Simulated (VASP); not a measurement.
CaCl2:

```xyz
3
Lattice="0.0000 3.3550 3.3550 3.3550 0.0000 3.3550 3.3550 3.3550 0.0000" Properties=species:S:1:pos:R:3 pbc="T T T"
Ca    0.0000    0.0000    0.0000
Cl    1.6775    1.6775    1.6775
Cl    5.0325    5.0325    5.0325
```

The cell comes from a database or a generator and needn't be the stable form of this composition.

| Item | Value |
| --- | --- |
| Program | VASP 6.6.1 |
| Task | relaxation of cell and atoms |
| Functional | PBEsol |
| Potentials or basis | VASP PAW PBE potentials, release 64 (Ca_sv, Cl) |
| Cutoff | 600 eV |
| k mesh | 6 × 6 × 6 |
| Occupations | gaussian, width 0.02 eV |
| Spin | no spin polarisation |

At the start: pressure -1.4 GPa; volume 25.18 Å³/atom.

Q: How do energy, volume and symmetry change on relaxing?

A: Over 3 steps the energy falls by 3.8 meV/atom and the volume is 24.32 Å³/atom (-3.4 %); space group Fm-3m (No. 225, to 0.05 Å).

The path:
```tsv
step	energy change (eV)	largest force (eV/Å)	pressure (GPa)	volume (Å³)
1	0.0000	0.0000	-1.39	75.53
2	-0.0114	0.0000	-0.12	73.16
3	-0.0115	0.0000	0.00	72.97
```

Final structure:
```yaml
crystal:
  lattice:
    - [0.00000, 3.31668, 3.31668]
    - [3.31668, 0.00000, 3.31668]
    - [3.31668, 3.31668, 0.00000]
  atoms:
    - { symbol: Ca, position: [0.00000, 0.00000, 0.00000] }
    - { symbol: Cl, position: [0.25000, 0.25000, 0.25000] }
    - { symbol: Cl, position: [0.75000, 0.75000, 0.75000] }
```

Caveat: the PAW data sets were made with another functional, which shifts forces and pressure a little.

Cost: the PBEsol cell relaxation behind this (3 atoms in its input) took 4.1 min of wall time on one MPI rank of AMD EPYC 7R43 (Zen 3). Launch command: `mpirun -np 1 vasp_std > vasp.out`. The host was shared with other jobs.
